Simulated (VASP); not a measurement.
In2Au:

```
CELL_PARAMETERS angstrom
0.00000 3.25100 3.25100
3.25100 0.00000 3.25100
3.25100 3.25100 0.00000
ATOMIC_POSITIONS crystal
Au 0.00000 0.00000 0.00000
In 0.75000 0.75000 0.75000
In 0.25000 0.25000 0.25000
```

Base run:

- Program: VASP 6.6.1
- Functional: TPSS
- Potentials or basis: VASP PAW PBE potentials, release 64 (Au, In_d)
- Cutoff: 520 eV
- k mesh: 7 × 7 × 7
- Occupations: fermi-dirac, width 0.05 eV
- Spin: no spin polarisation

Its results: pressure 3.5 GPa.

Task: The run is repeated on the same cell with these changes: functional from TPSS to MS2. What comes out?

Result: Pressure 0.3 GPa.

Caveats: the PAW data sets were made with another functional, which shifts forces and pressure a little.

Wall-clock times with 3 atoms in the input: TPSS band structure, 7.7 min; MS2 band structure, 7.8 min. They ran on one MPI rank of AMD EPYC 9R45 (Zen 5). This isn't a like-for-like benchmark. The hosts were shared, so the times are rough.
